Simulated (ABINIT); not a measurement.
Input of an ABINIT 10.8.3 (patched build) run:

The input run.abi:

```
# Datasets: one volume each
ndtset 7
getwfk -1
scalecart1 3*0.9795861087
scalecart2 3*0.9864848297
scalecart3 3*0.9932883884
scalecart4 3*1.0000000000
scalecart5 3*1.0066227096
scalecart6 3*1.0131594038
scalecart7 3*1.0196128224

# Pseudopotentials
pp_dirpath "./"
pseudos "La.GGA_PBE-JTH.xml, S.GGA_PBE-JTH.xml"

# Structure
acell 7.8223381729 7.8223381729 7.8223381729
rprim
     0.0000000000     0.7071067812     0.7071067812
     0.7071067812     0.0000000000     0.7071067812
     0.7071067812     0.7071067812     0.0000000000
ntypat 2
znucl 57 16
natom 2
typat 1 2
xred
     0.0000000000     0.0000000000     0.0000000000
     0.5000000000     0.5000000000     0.5000000000

# Plane-wave basis
ecut 20.0
pawecutdg 40.0

# k points
kptopt 1
ngkpt 8 8 8
nshiftk 1
shiftk 0.0 0.0 0.0

# Exchange and correlation
ixc 11

# Bands and occupations
nband 16
occopt 3
tsmear 0.00183747

# SCF cycle
nstep 100
tolvrs 1.0e-9

# Output
iomode 3
prtwf 1
prtden 0
prteig 0
prtebands 0
enunit 1
```

Potentials or basis: JTH PAW PBE v2.0.

Launch:

```console
$ abinit run.abi > log 2>&1
```

Problem. Estimate the pressure derivative of the bulk modulus.

Solution. 4.6.

Problem. What does it give for the bulk modulus?

Solution. 80 GPa.

Problem. What does it give for the equilibrium volume?

Solution. 25.54 Å³/atom.

Energy against volume, from the lowest point:
```
volume (Å³/atom)  energy (meV/atom)
          23.572              43.85
          24.074              23.34
          24.575               9.71
          25.077               2.16
          25.578               0.00
          26.080               2.75
          26.581               9.90
```

Caveat: pressures at fixed basis lie under the slope of the energies. Zero-point motion and thermal expansion aren't in these numbers.

Run time: the PBE equation of state behind this (2 atoms in its input) took 2 min of wall time on one thread of Arm Neoverse V2. The host was shared with other jobs, which can slow a run.
